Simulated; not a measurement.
NiS:

```
CELL_PARAMETERS angstrom
3.42500 0.00000 0.00000
-1.71250 2.96614 0.00000
0.00000 0.00000 5.34000
ATOMIC_POSITIONS crystal
Ni 0.00000 0.00000 0.50000
Ni 0.00000 0.00000 0.00000
S 0.66667 0.33333 0.75000
S 0.33333 0.66667 0.25000
```

Base run:

- Program: an electronic-structure code
- Functional: PBEsol
- Potentials or basis: all-electron LAPW, scalar-relativistic
- Cutoff: 245 eV
- Density cutoff: 979 eV
- Basis error allowed: 0.002 eV/atom
- k mesh: 9 × 9 × 5
- Occupations: fermi-dirac, width 0.05 eV
- Spin: collinear spin, ferromagnetic start
- Starting moments: [1.0, 1.0, 0.0, 0.0] μB

Its results: pressure -8.4 GPa; net moment 0.00 μB per cell.

Task: The run is repeated on the same cell with these changes: potentials or basis from all-electron LAPW, scalar-relativistic to all-electron LAPW, non-relativistic. What comes out?

Result: Pressure -6.8 GPa; net moment 0.00 μB per cell.

Not every run made on this cell is shown here.

Of two timed runs behind this (inputs of 4 atoms), the shorter took 6.7 s of wall time and the longer 95 s, on 4 threads of Intel Xeon 6975P-C (Granite Rapids) or Intel Xeon at 2.5 GHz (Skylake/Cascade Lake). Of these: PBEsol band structure, 95 s. The hosts were shared, and the program was a development build.
